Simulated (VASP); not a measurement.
A run of VASP 6.6.1 is set up as follows.

Contents of INCAR:

```
ALGO = Normal ; EDIFF = 1E-6
ENCUT = 520 ; GGA_COMPAT = F
ISIF = 2 ; ISMEAR = 0
IVDW = 202 ; LASPH = T
LCHARG = F ; LMIXTAU = T
LORBIT = 11 ; LREAL = F
LSORBIT = T ; LWAVE = F
MAGMOM = 0 0 0 0 0 0 0 0 0 ; METAGGA = SCAN
NELM = 80 ; PREC = Accurate
SIGMA = 0.01
```

File KPOINTS:

```
k-points
0
Gamma
  5 5 3
```

POSCAR

```
CdI2
1.0
    4.2440000000      0.0000000000      0.0000000000
   -2.1220000000      3.6754118137      0.0000000000
    0.0000000000      0.0000000000      6.8590000000
I Cd
2 1
Direct
    0.6666666667      0.3333333333      0.7508000000
    0.3333333333      0.6666666667      0.2492000000
    0.0000000000      0.0000000000      0.0000000000
```

Potentials or basis: VASP PAW PBE potentials, release 64 (I, Cd).

The run is started by

```console
$ cat potpaw_PBE.64/I/POTCAR potpaw_PBE.64/Cd/POTCAR > POTCAR
$ mpirun -np 1 vasp_ncl > vasp.out
```

(1) What does it give for the dispersion energy per atom?

(2) What does it give for the largest force?

(3) Estimate the pressure.

(4) What does it give for the Hirshfeld charges?

Answers

(1) -0.089 eV.

(2) 0.065 eV/Å.

(3) 0.7 GPa.

(4) I -0.14; Cd +0.28 e.

Caveat: the PAW data sets were made with another functional, which shifts forces and pressure a little.

The VASP run behind this (3 atoms in its input) needed 13 min of wall time on one MPI rank of Intel Xeon Platinum 8488C (Sapphire Rapids). The host was shared with other jobs, which can slow a run.
